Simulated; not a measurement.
**AlAs under changes of volume**

One of the cells (22.675 Å³/atom); the others are scaled copies at fixed shape and fractional positions:

```
As Al
1.0
     0.00000    2.83040    2.83040
     2.83040    0.00000    2.83040
     2.83040    2.83040    0.00000
As Al
1 1
Direct
  0.75000 0.75000 0.75000
  0.00000 0.00000 0.00000
```

- Program: an electronic-structure code
- Functional: PBE0
- Potentials or basis: built-in PAW
- Cutoff: 420 eV (not typed: the program's choice for these potentials)
- k mesh: 4 × 4 × 4
- Occupations: fermi-dirac, width 0.05 eV
- Spin: no spin polarisation

| volume (Å³/atom) | energy over the lowest point (meV/atom) | pressure (GPa) | gap on the mesh (eV) |
| --- | --- | --- | --- |
| 21.314 | 32.86 | 6.8 | 2.67 |
| 21.768 | 16.75 | 4.7 | 2.70 |
| 22.221 | ? | ? | ? |
| 22.675 | 0.80 | 1.1 | 2.77 |
| 23.128 | 0.00 | -0.5 | 2.80 |
| 23.582 | 3.32 | -1.9 | 2.83 |
| 24.035 | 10.38 | -3.1 | 2.85 |

Task: What does the run at 22.221 Å³/atom give?

Result: Energy over the lowest point 6.23 meV/atom; pressure 2.8 GPa; gap on the mesh 2.74 eV.

Worked out: A Birch-Murnaghan fit of order 3 (a polynomial in V^(-2/3)) to the other rows has its minimum at 22.99 Å³/atom with B0 = V·E''(V) = 77 GPa and B' = 4.1. It gives 6.25 meV/atom at 22.221 Å³/atom, against the run's 6.23, and -dE/dV = 2.8 GPa, against 2.8. A straight line through the other rows of the gap, of slope 1.54 eV per unit of ln V, gives 2.74 eV, against the run's 2.74.

Energies are extrapolated to zero smearing.

Caveats: all runs use coarse meshes; the PAW data sets come from PBE, with cores solved anew for the run's functional, which leaves a small shift of forces and pressure; the thresholds are loose for stress.

A mesh can miss the band edges. Spin-orbit coupling on As is left out.

Cost: 7 timed runs behind this (PBE0 single point; inputs of 2 atoms) needed 7.5 to 8.3 s of wall time each (median 7.9 s), on 2 threads of Intel Xeon Platinum 8559C (Emerald Rapids). Launch command: `dft run input.yaml --threads 2 --pin off --max-ram 5632MiB --backend cpu --events-out ev --progress --plain --runs-dir out`. The hosts were shared with other jobs. The program was a development build.
